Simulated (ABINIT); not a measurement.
TiRh:

```
CELL_PARAMETERS angstrom
2.98800 0.00000 0.00000
0.00000 2.98800 0.00000
0.00000 0.00000 3.35000
ATOMIC_POSITIONS crystal
Rh 0.00000 0.00000 0.00000
Ti 0.50000 0.50000 0.50000
```

| Item | Value |
| --- | --- |
| Program | ABINIT 10.8.3 (patched build) |
| Task | relaxation of cell and atoms |
| Functional | LDA |
| Potentials or basis | JTH PAW LDA v2.0 |
| Cutoff | 435 eV |
| k mesh | 9 × 9 × 8 |
| Occupations | fermi-dirac, width 0.05 eV |
| Spin | no spin polarisation |

At the start: pressure -11.6 GPa; volume 14.95 Å³/atom.

Question: Where does the relaxation end?

Answer: Over 7 steps the energy falls by 36.0 meV/atom and the volume is 14.10 Å³/atom (-5.7 %); space group P4/mmm (No. 123, to 0.05 Å).

The path:
```tsv
step	energy change (eV)	largest force (eV/Å)	pressure (GPa)	volume (Å³)
1	0.0000	0.0000	-11.63	29.91
2	-0.0564	0.0000	-4.94	28.86
3	-0.0683	0.0000	0.65	28.12
4	-0.0691	0.0000	0.29	28.16
5	-0.0717	0.0000	-0.49	28.26
6	-0.0720	0.0000	-0.24	28.23
7	-0.0721	0.0000	-0.03	28.20
```

Final structure:
```
Rh Ti
1.0
     2.89804    0.00000    0.00000
     0.00000    2.89804    0.00000
     0.00000    0.00000    3.35760
Rh Ti
1 1
Cartesian
  0.0000 0.0000 0.0000
  1.4490 1.4490 1.6788
```

Timing: a run of the LDA cell relaxation behind this (2 atoms in its input) needed 2 min of wall time on one thread of AMD EPYC 9R45 (Zen 5). Launch command: `abinit run.abi > log 2>&1`. The host was shared with other jobs.
